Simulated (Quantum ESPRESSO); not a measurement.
# YN (Fm-3m) in Quantum ESPRESSO: a series of runs

Aim: see how the results for YN move with the level of theory and the settings. Levels: PBEsol+D3(BJ), EV93, N12, vdW-DF-cx. Tasks: band structure, projected density of states, optical spectrum, real-space fields.

Program: Quantum ESPRESSO 7.5. These are calculated values, not measurements. Logs are shortened: lines on timing, memory, paths and dates and some standing lists are left out, and cuts for length are marked.

### Step 1. Starting point

Symmetry: Fm-3m, No. 225, cubic system. The conventional cell has a = 4.877 Å, b = 4.877 Å, c = 4.877 Å, α = 90.00°, β = 90.00°, γ = 90.00°. Around Y (site symmetry m-3m) lie 6 N at 2.44 Å. N (site symmetry m-3m) has 6 Y at 2.44 Å as nearest neighbours.

### Step 2. Band structure, PBEsol+D3(BJ)

File pw.in:

```
&CONTROL
  calculation = 'scf'
  prefix = 'pwscf'
  outdir = './tmp'
  pseudo_dir = './pseudo'
  tprnfor = .true.
  tstress = .true.
  disk_io = 'low'
/
&SYSTEM
  space_group = 225
  A = 4.877
  nat = 2
  ntyp = 2
  ecutwfc = 45
  ecutrho = 360
  nbnd = 14
  input_dft = 'pbesol'
  occupations = 'smearing'
  smearing = 'gaussian'
  degauss = 0.00073499
  vdw_corr = 'grimme-d3'
  dftd3_version = 4
/
&ELECTRONS
  conv_thr = 4d-10
  electron_maxstep = 120
  mixing_beta = 0.05
/
ATOMIC_SPECIES
Y     88.9058 y_lda_v1.4.uspp.F.UPF
N     14.0070 n_lda_v1.2.uspp.F.UPF
ATOMIC_POSITIONS crystal_sg
Y      0.0000000000    0.0000000000    0.0000000000
N      0.5000000000    0.0000000000    0.0000000000
K_POINTS automatic
9 9 9 0 0 0
```

File pp_density.in:

```
&INPUTPP
  prefix = 'pwscf'
  outdir = './tmp'
  filplot = 'density.dat'
  plot_num = 0
/
&PLOT
  nfile = 1
  filepp(1) = 'density.dat'
  iflag = 3
  output_format = 6
  fileout = 'density.cube'
/
```

File pp_potential.in:

```
&INPUTPP
  prefix = 'pwscf'
  outdir = './tmp'
  filplot = 'potential.dat'
  plot_num = 11
/
&PLOT
  nfile = 1
  filepp(1) = 'potential.dat'
  iflag = 3
  output_format = 6
  fileout = 'potential.cube'
/
```

File bands.in:

```
&CONTROL
  calculation = 'bands'
  prefix = 'pwscf'
  outdir = './tmp'
  pseudo_dir = './pseudo'
  disk_io = 'low'
  verbosity = 'high'
/
&SYSTEM
  space_group = 225
  A = 4.877
  nat = 2
  ntyp = 2
  ecutwfc = 45
  ecutrho = 360
  nbnd = 14
  input_dft = 'pbesol'
  occupations = 'smearing'
  smearing = 'gaussian'
  degauss = 0.00073499
  vdw_corr = 'grimme-d3'
  dftd3_version = 4
/
&ELECTRONS
  conv_thr = 1d-08
  electron_maxstep = 120
  mixing_beta = 0.05
  diago_full_acc = .true.
/
ATOMIC_SPECIES
Y     88.9058 y_lda_v1.4.uspp.F.UPF
N     14.0070 n_lda_v1.2.uspp.F.UPF
ATOMIC_POSITIONS crystal_sg
Y      0.0000000000    0.0000000000    0.0000000000
N      0.5000000000    0.0000000000    0.0000000000
K_POINTS crystal
60
 0.0000000000  0.0000000000  0.0000000000 1
 0.0625000000  0.0000000000  0.0625000000 1
 0.1250000000  0.0000000000  0.1250000000 1
 0.1875000000  0.0000000000  0.1875000000 1
 0.2500000000  0.0000000000  0.2500000000 1
 0.3125000000  0.0000000000  0.3125000000 1
 0.3750000000  0.0000000000  0.3750000000 1
 0.4375000000  0.0000000000  0.4375000000 1
 0.5000000000  0.0000000000  0.5000000000 1
 0.5000000000  0.0625000000  0.5625000000 1
 0.5000000000  0.1250000000  0.6250000000 1
 0.5000000000  0.1875000000  0.6875000000 1
 0.5000000000  0.2500000000  0.7500000000 1
 0.4375000000  0.3125000000  0.7500000000 1
 0.3750000000  0.3750000000  0.7500000000 1
 0.3375000000  0.3375000000  0.6750000000 1
 0.3000000000  0.3000000000  0.6000000000 1
 0.2625000000  0.2625000000  0.5250000000 1
 0.2250000000  0.2250000000  0.4500000000 1
 0.1875000000  0.1875000000  0.3750000000 1
 0.1500000000  0.1500000000  0.3000000000 1
 0.1125000000  0.1125000000  0.2250000000 1
 0.0750000000  0.0750000000  0.1500000000 1
 0.0375000000  0.0375000000  0.0750000000 1
 0.0000000000  0.0000000000  0.0000000000 1
 0.0625000000  0.0625000000  0.0625000000 1
 0.1250000000  0.1250000000  0.1250000000 1
 0.1875000000  0.1875000000  0.1875000000 1
 0.2500000000  0.2500000000  0.2500000000 1
 0.3125000000  0.3125000000  0.3125000000 1
 0.3750000000  0.3750000000  0.3750000000 1
 0.4375000000  0.4375000000  0.4375000000 1
 0.5000000000  0.5000000000  0.5000000000 1
 0.5250000000  0.4500000000  0.5250000000 1
 0.5500000000  0.4000000000  0.5500000000 1
 0.5750000000  0.3500000000  0.5750000000 1
 0.6000000000  0.3000000000  0.6000000000 1
 0.6250000000  0.2500000000  0.6250000000 1
 0.5833333333  0.2500000000  0.6666666667 1
 0.5416666667  0.2500000000  0.7083333333 1
 0.5000000000  0.2500000000  0.7500000000 1
 0.5000000000  0.2857142857  0.7142857143 1
 0.5000000000  0.3214285714  0.6785714286 1
 0.5000000000  0.3571428571  0.6428571429 1
 0.5000000000  0.3928571429  0.6071428571 1
 0.5000000000  0.4285714286  0.5714285714 1
 0.5000000000  0.4642857143  0.5357142857 1
 0.5000000000  0.5000000000  0.5000000000 1
 0.4821428571  0.4821428571  0.5357142857 1
 0.4642857143  0.4642857143  0.5714285714 1
 0.4464285714  0.4464285714  0.6071428571 1
 0.4285714286  0.4285714286  0.6428571429 1
 0.4107142857  0.4107142857  0.6785714286 1
 0.3928571429  0.3928571429  0.7142857143 1
 0.3750000000  0.3750000000  0.7500000000 1
 0.6250000000  0.2500000000  0.6250000000 1
 0.5937500000  0.1875000000  0.5937500000 1
 0.5625000000  0.1250000000  0.5625000000 1
 0.5312500000  0.0625000000  0.5312500000 1
 0.5000000000  0.0000000000  0.5000000000 1
```

Potentials or basis: GBRV 1.5 LDA.

On the command line:

```console
> OMP_NUM_THREADS=1 pw.x -in pw.in > pw.out
> OMP_NUM_THREADS=1 pp.x -in pp_density.in > pp_density.out
> OMP_NUM_THREADS=1 pp.x -in pp_potential.in > pp_potential.out
> OMP_NUM_THREADS=1 pw.x -in bands.in > bands.out
```

pw.out:

```text
This program is part of the open-source Quantum ESPRESSO suite
     for quantum simulation of materials; please cite
         "P. Giannozzi et al., J. Phys.:Condens. Matter 21 395502 (2009);
         "P. Giannozzi et al., J. Phys.:Condens. Matter 29 465901 (2017);
         "P. Giannozzi et al., J. Chem. Phys. 152 154105 (2020);
     in publications or presentations arising from this work. More details at

     IMPORTANT: XC functional enforced from input :
     Exchange-correlation= PBESOL
                           (   1   4  10   8   0   0   0)
     Any further DFT definition will be discarded
     Please, verify this is what you really want

     G-vector sticks info
     --------------------
     sticks:   dense  smooth     PW     G-vecs:    dense   smooth      PW
     Sum        1045     517    163                22419     7943    1459

     Using Slab Decomposition

     bravais-lattice index     =            2
     lattice parameter (alat)  =       9.2162  a.u.
     unit-cell volume          =     195.7018 (a.u.)^3
     number of atoms/cell      =            2
     number of atomic types    =            2
     number of electrons       =        16.00
     number of Kohn-Sham states=           14
     kinetic-energy cutoff     =      45.0000  Ry
     charge density cutoff     =     360.0000  Ry
     scf convergence threshold =      4.0E-10
     mixing beta               =       0.0500
     number of iterations used =            8  plain     mixing
     Exchange-correlation= PBESOL
                           (   1   4  10   8   0   0   0)

     celldm(1)=   9.216194  celldm(2)=   0.000000  celldm(3)=   0.000000
     celldm(4)=   0.000000  celldm(5)=   0.000000  celldm(6)=   0.000000

     crystal axes: (cart. coord. in units of alat)
               a(1) = (  -0.500000   0.000000   0.500000 )
               a(2) = (   0.000000   0.500000   0.500000 )
               a(3) = (  -0.500000   0.500000   0.000000 )

     reciprocal axes: (cart. coord. in units 2 pi/alat)
               b(1) = ( -1.000000 -1.000000  1.000000 )
               b(2) = (  1.000000  1.000000  1.000000 )
               b(3) = ( -1.000000  1.000000 -1.000000 )

     PseudoPot. # 1 for Y  read from file:
     y_lda_v1.4.uspp.F.UPF
     Pseudo is Ultrasoft + core correction, Zval = 11.0
     Generated by new atomic code, or converted to UPF format
     Using radial grid of  885 points,  6 beta functions with:
                l(1) =   0
                l(2) =   0
                l(3) =   1
                l(4) =   1
                l(5) =   2
                l(6) =   2
     Q(r) pseudized with  8 coefficients,  rinner =    1.200   1.200   1.200
                                                       1.200   1.200

     PseudoPot. # 2 for N  read from file:
     n_lda_v1.2.uspp.F.UPF
     Pseudo is Ultrasoft + core correction, Zval =  5.0
     Generated by new atomic code, or converted to UPF format
     Using radial grid of  729 points,  4 beta functions with:
                l(1) =   0
                l(2) =   0
                l(3) =   1
                l(4) =   1
     Q(r) pseudized with  8 coefficients,  rinner =    0.900   0.900   0.900

     atomic species   valence    mass     pseudopotential
     Y                11.00    88.90580     Y ( 1.00)
     N                 5.00    14.00700     N ( 1.00)

     48 Sym. Ops., with inversion, found

   Cartesian axes

     site n.     atom                  positions (alat units)
         1        Y      tau(   1) = (   0.0000000   0.0000000   0.0000000  )
         2        N      tau(   2) = (  -0.5000000   0.5000000   0.5000000  )

     --------------------------------------------
     DFT-D3 Dispersion Correction (3-body terms):
     --------------------------------------------
       Reference C6 values for interpolation:

         atom   Coordination number   C6
         N          0.000            50.54
         N          0.994            44.25
         N          2.014            39.35
         N          2.990            31.16
         Y          0.000          4731.78
         Y          1.915          2264.60
         Y          2.890           902.17

       Values used:

         atom   Coordination number  R0_AB[au]  C6      C8
         Y         16.983            3.987    902.17 172010.46
         N          5.820            2.478     31.16    687.49

         Molecular C6 ( Ry / a.u.^6 ) =      1249.95

     number of k points=    35  Gaussian smearing, width (Ry)=  0.0007
                       cart. coord. in units 2pi/alat
        k(    1) = (   0.0000000   0.0000000   0.0000000), wk =   0.0027435
        k(    2) = (  -0.1111111   0.1111111  -0.1111111), wk =   0.0219479
        k(    3) = (  -0.2222222   0.2222222  -0.2222222), wk =   0.0219479
        k(    4) = (  -0.3333333   0.3333333  -0.3333333), wk =   0.0219479
        k(    5) = (  -0.4444444   0.4444444  -0.4444444), wk =   0.0219479
        k(    6) = (   0.0000000   0.2222222   0.0000000), wk =   0.0164609
[... 27 lines left out ...]
        k(   34) = (   0.6666667  -0.0000000   0.8888889), wk =   0.0658436
        k(   35) = (   0.5555556  -0.1111111   1.0000000), wk =   0.0658436

     Dense  grid:    22419 G-vectors     FFT dimensions: (  40,  40,  40)

     Smooth grid:     7943 G-vectors     FFT dimensions: (  27,  27,  27)

     Check: negative core charge=   -0.000001

     Initial potential from superposition of free atoms

     starting charge      15.9962, renormalised to      16.0000
     Starting wfcs are   17 randomized atomic wfcs

     Self-consistent Calculation

     iteration #  1     ecut=    45.00 Ry     beta= 0.05
     Davidson diagonalization with overlap
     ethr =  1.00E-02,  avg # of iterations =  2.0

     total energy              =    -113.47876598 Ry
     estimated scf accuracy    <       0.79437669 Ry

     iteration #  2     ecut=    45.00 Ry     beta= 0.05
     Davidson diagonalization with overlap
     ethr =  4.96E-03,  avg # of iterations =  1.0

     total energy              =    -113.26682218 Ry
     estimated scf accuracy    <       0.54267513 Ry

     iteration #  3     ecut=    45.00 Ry     beta= 0.05
     Davidson diagonalization with overlap
     ethr =  3.39E-03,  avg # of iterations =  1.5
[... 64 lines left out ...]
     total energy              =    -113.36134009 Ry
     estimated scf accuracy    <       0.00000060 Ry

     iteration # 13     ecut=    45.00 Ry     beta= 0.05
     Davidson diagonalization with overlap
     ethr =  1.17E-09,  avg # of iterations =  1.0

     total energy              =    -113.36134013 Ry
     estimated scf accuracy    <       0.00000042 Ry

     iteration # 14     ecut=    45.00 Ry     beta= 0.05
     Davidson diagonalization with overlap
     ethr =  1.17E-09,  avg # of iterations =  2.0

     End of self-consistent calculation

          k = 0.0000 0.0000 0.0000 (   965 PWs)   bands (ev):

   -28.5659  -8.2433  -8.2433  -8.2433  -0.6115  12.0844  12.0844  12.0844
    15.2235  15.2235  15.2235  16.3269  17.2505  17.2505

          k =-0.1111 0.1111-0.1111 (   968 PWs)   bands (ev):

   -28.5515  -8.3997  -8.2536  -8.2536  -0.3922  11.3384  11.6725  11.6725
    15.3130  15.5280  15.5280  17.0103  17.8696  17.8696

          k =-0.2222 0.2222-0.2222 (   983 PWs)   bands (ev):

   -28.5146  -8.7672  -8.2796  -8.2796   0.1473   9.9763  10.8915  10.8915
    15.6088  16.3259  16.3259  18.3537  19.2920  19.2920

          k =-0.3333 0.3333-0.3333 (   996 PWs)   bands (ev):

   -28.4723  -9.1461  -8.3088  -8.3088   0.7532   8.7703  10.2273  10.2273
    16.3456  17.4241  17.4241  19.3111  20.8893  20.8893
[... 93 lines left out ...]
   -28.4104  -9.0012  -8.8745  -8.4386   0.5439   9.3030  10.3899  10.4734
    15.6852  17.6867  18.6183  19.7834  21.7317  24.3368

          k = 0.0000 0.8889 0.0000 (   998 PWs)   bands (ev):

   -28.4060  -9.1098  -8.5718  -8.5718  -0.1284  10.4278  11.6810  11.6810
    12.2786  18.9557  19.3395  20.0179  20.0179  22.2718

          k = 0.8889 0.0000 0.8889 (  1001 PWs)   bands (ev):

   -28.4010  -9.0946  -8.6537  -8.5627  -0.0610  10.5632  11.0043  11.4534
    12.9641  19.4680  19.5573  19.6676  19.9156  22.9151

          k =-0.2222 0.4444 0.0000 (   992 PWs)   bands (ev):

   -28.4863  -8.8547  -8.4363  -8.3187   0.3181   9.3758  10.7584  11.1793
    14.5935  17.2760  17.7955  17.9551  19.1877  21.4176

          k =-0.3333 0.5556-0.1111 (  1005 PWs)   bands (ev):

   -28.4507  -9.0794  -8.5216  -8.3574   0.6233   8.9758  10.2373  10.7096
    15.2069  18.0280  18.2977  19.0032  20.5973  22.2545

          k = 0.5556-0.3333 0.7778 (   998 PWs)   bands (ev):

   -28.4272  -9.2267  -8.5537  -8.3984   0.8106   8.7350  10.0809  10.2892
    16.2462  17.5790  18.7735  20.0882  21.7737  22.6769

          k =-0.2222 0.6667 0.0000 (  1003 PWs)   bands (ev):

   -28.4371  -9.0253  -8.5587  -8.4637   0.3182   9.4831  10.8199  11.0226
    13.8896  18.4747  19.0322  19.0677  19.8445  22.5828

          k = 0.6667-0.2222 0.8889 (  1001 PWs)   bands (ev):

   -28.4155  -9.0766  -8.6715  -8.5054   0.4190   9.5780  10.3952  10.7051
    14.7334  18.0149  19.4734  19.6132  21.0194  23.2263

          k = 0.5556-0.1111 0.7778 (   997 PWs)   bands (ev):

   -28.4104  -9.0638  -8.7672  -8.4840   0.5452   9.3338  10.3869  10.4267
    15.9968  16.8668  19.3108  19.9069  21.5083  24.5333

          k = 0.4444 0.0000 0.6667 (  1005 PWs)   bands (ev):

   -28.4244  -9.0733  -8.7086  -8.4170   0.6307   9.0839  10.1951  10.5818
    15.8682  17.4425  18.6630  19.2949  21.8413  23.2597

          k = 0.7778-0.1111 1.0000 (   994 PWs)   bands (ev):

   -28.4051  -9.0652  -8.6376  -8.5961   0.0753  10.3352  10.9108  10.9868
    13.5538  18.8051  19.3404  20.0013  20.2187  23.0360

          k = 0.6667-0.0000 0.8889 (  1000 PWs)   bands (ev):

   -28.4017  -8.9803  -8.8076  -8.5724   0.2554  10.0908  10.5048  10.7452
    14.5800  17.7969  19.6598  19.8791  20.8067  24.0074

          k = 0.5556-0.1111 1.0000 (  1005 PWs)   bands (ev):

   -28.4032  -8.9536  -8.8006  -8.6109   0.3701   9.8119  10.4757  10.5721
    15.5667  16.7350  19.5665  19.9498  21.1168  24.3597

     the Fermi energy is    12.1413 ev

!    total energy              =    -113.36134195 Ry
     estimated scf accuracy    <          2.8E-10 Ry
     smearing contrib. (-TS)   =      -0.00000000 Ry
     internal energy E=F+TS    =    -113.36134195 Ry

     The total energy is F=E-TS. E is the sum of the following terms:
     one-electron contribution =      -7.34411786 Ry
     hartree contribution      =      12.53302193 Ry
     xc contribution           =     -32.86712054 Ry
     ewald contribution        =     -85.63843747 Ry
     DFT-D3 Dispersion         =      -0.04468801 Ry

     convergence has been achieved in  14 iterations

     Forces acting on atoms (cartesian axes, Ry/au):

     atom    1 type  1   force =    -0.00000000   -0.00000000    0.00000000
     atom    2 type  2   force =     0.00000000    0.00000000    0.00000000

     Total force =     0.000000     Total SCF correction =     0.000000

     Computing stress (Cartesian axis) and pressure

          total   stress  (Ry/bohr**3)                   (kbar)     P=      -61.77
  -0.00041992   0.00000000   0.00000000          -61.77        0.00        0.00
   0.00000000  -0.00041992  -0.00000000            0.00      -61.77       -0.00
   0.00000000  -0.00000000  -0.00041992            0.00       -0.00      -61.77

=------------------------------------------------------------------------------=
   JOB DONE.
=------------------------------------------------------------------------------=
```

Run time: 17 s. Hardware: 1 thread of INTEL XEON PLATINUM 8581C at 2.30GHz (Emerald Rapids), shared host; peak memory 0.13 GiB.

What came out:

```yaml
Free_energy: -1542.3596 eV
Pressure: -6.2 GPa
Band_gap_on_the_k_mesh: 0.19 eV, indirect (least direct gap 0.60 eV)
Band_gap_along_the_path: 0.13 eV, indirect (least direct gap 0.52 eV)
```

Levels at the corners of the path, in eV from the valence-band top:
```
point  band 4  band 5  band 6  band 7  band 8  band 9  band 10  band 11  band 12  band 13
    Γ  -20.33  -12.70    0.00    0.00    0.00    3.14     3.14     3.14     4.24     5.17
    X  -20.67  -12.26   -1.50   -0.39   -0.39    0.13     6.94     7.38     8.02     8.02
    W  -20.75  -11.74   -2.17   -1.55   -1.55    4.00     4.00     7.45     8.04     8.93
    K  -20.58  -11.78   -2.21   -1.59   -1.31    2.44     6.29     7.12     7.86     8.77
    Γ  -20.33  -12.70    0.00    0.00    0.00    3.14     3.14     3.14     4.24     5.17
    L  -20.41  -10.87   -4.12   -2.27   -2.27    5.72     6.43     6.43     6.70    10.28
    U  -20.58  -11.78   -2.21   -1.59   -1.31    2.44     6.29     7.12     7.86     8.77
    W  -20.75  -11.74   -2.17   -1.55   -1.55    4.00     4.00     7.45     8.04     8.93
    L  -20.41  -10.87   -4.12   -2.27   -2.27    5.72     6.43     6.43     6.70    10.28
    K  -20.58  -11.78   -2.21   -1.59   -1.31    2.44     6.29     7.12     7.86     8.77
    U  -20.58  -11.78   -2.21   -1.59   -1.31    2.44     6.29     7.12     7.86     8.77
    X  -20.67  -12.26   -1.50   -0.39   -0.39    0.13     6.94     7.38     8.02     8.02
```

Caveat: the potentials were made for another functional, which shifts forces and pressure.

(Part 1 of 3 ends here.)
